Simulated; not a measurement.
# SnS: restoring forces

SnS is deformed so: atom 1 (Sn) moved by (0.000, 0.000, 0.120) Å. What stress and forces result, by LAPW, PAW and all-electron datasets made for the crystal?

Method: DFT PBE, scalar-relativistic.

### 1 The system as given

It takes space group Fm-3m (No. 225, cubic). Conventional cell: a = 5.800 Å, b = 5.800 Å, c = 5.800 Å, α = 90.00°, β = 90.00°, γ = 90.00°. Around Sn (site symmetry m-3m) lie 6 S at 2.90 Å. S (site symmetry m-3m) is surrounded by 6 Sn at 2.90 Å.

Coordinates:

```cif
data_structure
_symmetry_space_group_name_H-M 'Fm-3m'
_symmetry_Int_Tables_number 225
_cell_length_a 5.8000
_cell_length_b 5.8000
_cell_length_c 5.8000
_cell_angle_alpha 90.000
_cell_angle_beta 90.000
_cell_angle_gamma 90.000
_cell_volume 195.11
loop_
_atom_site_label
_atom_site_type_symbol
_atom_site_symmetry_multiplicity
_atom_site_Wyckoff_symbol
_atom_site_fract_x
_atom_site_fract_y
_atom_site_fract_z
_atom_site_occupancy
Sn1 Sn 4 b 0.50000 0.00000 0.00000 1
S1 S 4 a 0.00000 0.00000 0.00000 1
```

The file gives the conventional cell by its symmetry; the runs use the cell typed in the input.

Atoms are numbered in the order of the input: Sn1, S2.

### 2 After the deformation

Space group Fm-3m before, I4mm after.

### 3 All-electron LAPW

File input.yaml:

```yaml
crystal:
  lattice:
    - [0.0, 2.9, 2.9]
    - [2.9, 0.0, 2.9]
    - [2.9, 2.9, 0.0]
  atoms:
    - { symbol: Sn, position: [0.5206896552, 0.5206896552, 0.4793103448] }
    - { symbol: S, position: [0.0, 0.0, 0.0] }
kpoints:
  mp_grid: { grid: [9, 9, 9] }
scf:
  occupations: { method: fermi_dirac, width: 0.03 }
hamiltonian:
  xc: pbe
  pseudopotentials: { kind: all_electron, lapw: { basis_error: 0.0005 } }
output:
  forces: true
  stress: true
  eigenvalues: true
```

Standard output (excerpt; [...] marks lines left out):

```text
LAPW: plane waves up to 7.503 Å⁻¹, error target 5.0e-4 eV per atom; small_component_spin mean_spin; S in spheres of 1.230 Å, 14 of its electrons in bands, Dirac shells []; Sn in spheres of 1.550 Å, 22 of its electrons in bands, Dirac shells []
[...]
Pseudopotentials: kind: all_electron
Pseudopotential: Sn, LAPW, valence charge 22, Koelling and Harmon's equation, gaussian nucleus
Pseudopotential: S, LAPW, valence charge 14, Koelling and Harmon's equation, gaussian nucleus
Functional definition: PBE
[...]
Crystal: 2 atoms, lattice volume = 48.778 Å³
Basis set: ecut = 214.465570701561 eV, 331 PW (Γ), exchange–correlation at level 2
Bands: 22, of which v1, the nominal top of the filled ones, is band 18 counted from 1 (17 counted from 0)
Symmetry: 8 space group operations
Space group: I4mm (ITA 107), of the structure as read, at distance tolerance 3.7e-5 Å
k-points: 75 of 729 (time reversal used)
[...]
SCF iter   1: F=—  HF=-178953.259520 eV  |F-HF|=—  |Δ(HF+E_count)|=         —  Δρ=3.13e-2  dr2=1.05e0  ethr=2.91e-3  ⟨swp⟩=2.0  Hψ=10831  notcnv=0
[...]
the basis was enlarged: its passes take 78.2 KiB over the memory plan, 1 of 1 planned eigensolver slots
[...]
SCF iter   7: F=-178952.928377 eV  HF=-178952.928377 eV  |F-HF|=2.43e-8  |Δ(HF+E_count)|=   1.08e-7  Δρ=8.89e-6  dr2=6.14e-8  ethr=3.63e-9  ⟨swp⟩=2.9  Hψ=5080  notcnv=0
[...]
SCF converged after 7 iterations
Free energy (F): -178952.928377 eV
[...]
E sigma→0 (E₀):  -178952.928377 eV
Entropy (-TS):   -0.000000 eV (-0.000 meV/atom)
Fermi energy:    10.914427 eV
[...]
--- Forces (eV/Å), atoms counted from 1 ---
  atom   1  Sn     0.00000000     0.00000000    -0.02741641
  atom   2  S      0.00000000     0.00000000     0.02731768
[...]
--- Stress (GPa, compression-positive) ---
        1.535852       0.000000       0.000000
        0.000000       1.535852       0.000000
        0.000000       0.000000       1.901363
  P = ⅓ Tr σ = 1.6577 GPa (16.577 kbar)
--- Band table (eV; the first three rows and the last of 75) ---
  k-point 0: bands = ["-195.1669", "-139.9475", "-139.9458", "-139.9458", "-118.9697", "-74.7591", "-74.7591", "-74.7546", "-10.9937", "-10.9907", "-10.9907", "-10.9848", "-10.9830", "-3.3814", "5.8446", "8.0168", "8.0614", "8.0614", "15.3072", "15.3072", "15.5001", "16.5894"]
[...]
```

It took 11 s on 1 thread, shared host.

In short: pressure 1.66 GPa; gap on the k mesh 0.78 eV (an odd mesh misses the zone boundary); largest force 0.027 eV/Å.

### 4 PAW on the default files

input.yaml, as its differences from that of step 3:

```diff
@@ -14,3 +14,3 @@
   xc: pbe
-  pseudopotentials: { kind: all_electron, lapw: { basis_error: 0.0005 } }
+  pseudopotentials: { kind: paw }
 output:
@@ -19 +19,2 @@
   eigenvalues: true
+  efg: { contact_densities: true }
```

Standard output (excerpt; [...] marks lines left out):

```text
Sn: output.efg is read without spin–orbit coupling, which moves field gradients at and beside such atoms by some per cent and up to a factor of two; PAW files take it under magnetization.noncollinear and magnetization.spin_orbit
[...]
Pseudopotentials: kind: paw
Pseudopotential: Sn, paw, valence charge 14, recommended cutoff 420 eV (normal)
Pseudopotential: S, paw, valence charge 6, recommended cutoff 420 eV (normal)
Functional definition: PBE
[...]
Crystal: 2 atoms, lattice volume = 48.778 Å³
Basis set: ecut = 420 eV, 941 PW (Γ), exchange–correlation on 60×60×60 points (8 copies of the dense FFT grid, shifted against one another)
Bands: 14, of which v1, the nominal top of the filled ones, is band 10 counted from 1 (9 counted from 0)
Symmetry: 8 space group operations
Space group: I4mm (ITA 107), of the structure as read, at distance tolerance 3.7e-5 Å
[...]
--- Forces (eV/Å), atoms counted from 1 ---
  atom   1  Sn     0.00000000     0.00000000    -0.02753369
  atom   2  S      0.00000000     0.00000000     0.02751405
[...]
--- Stress (GPa, compression-positive) ---
        1.533979       0.000000       0.000000
        0.000000       1.533979       0.000000
        0.000000       0.000000       1.900339
  P = ⅓ Tr σ = 1.6561 GPa (16.561 kbar)
--- PAW observables at the nuclei: V_zz in 10²¹ V/m², potentials from the cell's mean, atoms counted from 1 ---
  atom   1  Sn V_zz =    -1.345178   η = 0.0000   by run symmetry: allowed
            electrostatic potential = -8171.316708 V   contact ρ = 1236493.296821 e/Å³
  atom   2  S  V_zz =    +0.157945   η = 0.0000   by run symmetry: allowed
            electrostatic potential = -1635.192923 V   contact ρ = 19771.813592 e/Å³
--- Band table (eV; the first three rows and the last of 75) ---
  k-point 0: bands = ["-12.9705", "-12.9670", "-12.9670", "-12.9616", "-12.9592", "-5.3620", "3.8639", "6.0367", "6.0812", "6.0812", "13.3265", "13.3265", "13.5197", "14.6091"]
[...]
```

Run time: 3.3 s. Hardware: 1 thread, shared host.

In short: pressure 1.66 GPa; gap on the k mesh 0.78 eV (an odd mesh misses the zone boundary); largest force 0.028 eV/Å; Vzz Sn1 -1.35 (η = 0.00), S2 0.16 (η = 0.00) (10²¹ V/m²).

### 5 Datasets made for this crystal

input.yaml, as its differences from that of step 4:

```diff
@@ -14,3 +14,3 @@
   xc: pbe
-  pseudopotentials: { kind: paw }
+  pseudopotentials: { kind: all_electron, datasets: crystal }
 output:
```

Standard output (excerpt; [...] marks lines left out):

```text
[...]
Sn: output.efg is read without spin–orbit coupling, which moves field gradients at and beside such atoms by some per cent and up to a factor of two; PAW files take it under magnetization.noncollinear and magnetization.spin_orbit
[...]
Pseudopotentials: kind: all_electron
Pseudopotential: Sn, paw, valence charge 14, recommended cutoff 260 eV (normal), Koelling and Harmon's equation, gaussian nucleus
Pseudopotential: S, paw, valence charge 6, recommended cutoff 260 eV (normal), Koelling and Harmon's equation, gaussian nucleus
Functional definition: PBE
[...]
Crystal: 2 atoms, lattice volume = 48.778 Å³
Basis set: ecut = 260 eV, 459 PW (Γ), exchange–correlation on 48×48×48 points (8 copies of the dense FFT grid, shifted against one another)
Bands: 14, of which v1, the nominal top of the filled ones, is band 10 counted from 1 (9 counted from 0)
Symmetry: 8 space group operations
[...]
--- Forces (eV/Å), atoms counted from 1 ---
  atom   1  Sn     0.00000000    -0.00000000    -0.02750181
  atom   2  S      0.00000000     0.00000000     0.02750465
[...]
--- Stress (GPa, compression-positive) ---
        1.536012       0.000000       0.000000
        0.000000       1.536012       0.000000
        0.000000       0.000000       1.901854
  P = ⅓ Tr σ = 1.6580 GPa (16.580 kbar)
--- PAW observables at the nuclei: V_zz in 10²¹ V/m², potentials from the cell's mean, atoms counted from 1 ---
  atom   1  Sn V_zz =    -1.370036   η = 0.0000   by run symmetry: allowed
            electrostatic potential = -8171.259199 V   contact ρ = 1236405.365873 e/Å³
  atom   2  S  V_zz =    +0.160310   η = 0.0000   by run symmetry: allowed
            electrostatic potential = -1635.108076 V   contact ρ = 19789.918372 e/Å³
--- Band table (eV; the first three rows and the last of 75) ---
  k-point 0: bands = ["-10.9936", "-10.9906", "-10.9906", "-10.9847", "-10.9830", "-3.3813", "5.8447", "8.0169", "8.0614", "8.0614", "15.3073", "15.3073"]
[...]
```

It took 6.9 s on 1 thread, shared host.

Result: pressure 1.66 GPa; gap on the k mesh 0.78 eV (an odd mesh misses the zone boundary); largest force 0.028 eV/Å; Vzz Sn1 -1.37 (η = 0.00), S2 0.16 (η = 0.00) (10²¹ V/m²).

### 6 Stress and forces compared

Stress (GPa, compression positive):

| method | xx | yy | zz | yz | xz | xy |
| --- | --- | --- | --- | --- | --- | --- |
| LAPW | 1.54 | 1.54 | 1.90 | 0.00 | 0.00 | 0.00 |
| PAW | 1.53 | 1.53 | 1.90 | 0.00 | 0.00 | 0.00 |
| crystal datasets | 1.54 | 1.54 | 1.90 | 0.00 | 0.00 | 0.00 |

Forces (eV/Å):

| atom | LAPW x | LAPW y | LAPW z | PAW x | PAW y | PAW z | crystal datasets x | crystal datasets y | crystal datasets z |
| --- | --- | --- | --- | --- | --- | --- | --- | --- | --- |
| Sn1 | 0.000 | 0.000 | -0.027 | 0.000 | 0.000 | -0.028 | 0.000 | 0.000 | -0.028 |
| S2 | 0.000 | 0.000 | 0.027 | 0.000 | 0.000 | 0.028 | 0.000 | 0.000 | 0.028 |

```
          method  pressure (GPa)  gap on the k mesh (eV)  largest force (eV/Å)  Vzz Sn1 (10²¹ V/m²)  Vzz S2 (10²¹ V/m²)  SCF cycles, all passes   time
            LAPW            1.66                    0.78                 0.027                    –                   –                       7   11 s
             PAW            1.66                    0.78                 0.028                -1.35                0.16                       6  3.3 s
crystal datasets            1.66                    0.78                 0.028                -1.37                0.16                       8  6.9 s
```

### 7 Outcome

| quantity | value |
| --- | --- |
| pressure | LAPW 1.66, PAW 1.66, crystal datasets 1.66 GPa |
| largest shear or deviatoric stress (LAPW) | 0.24 GPa |
| force on Sn1 along the move | -0.027 eV/Å |

**Reading.** The force on Sn1 points against the move, a stiffness of 0.23 eV/Å² with all periodic images moving together. No run of the undeformed cell stands beside it, so the pressure holds what the given cell had before the change. PAW: stress within 0.01 GPa of LAPW, forces within 1 meV/Å. Crystal datasets: stress within 0.01 GPa of LAPW, forces within 1 meV/Å.
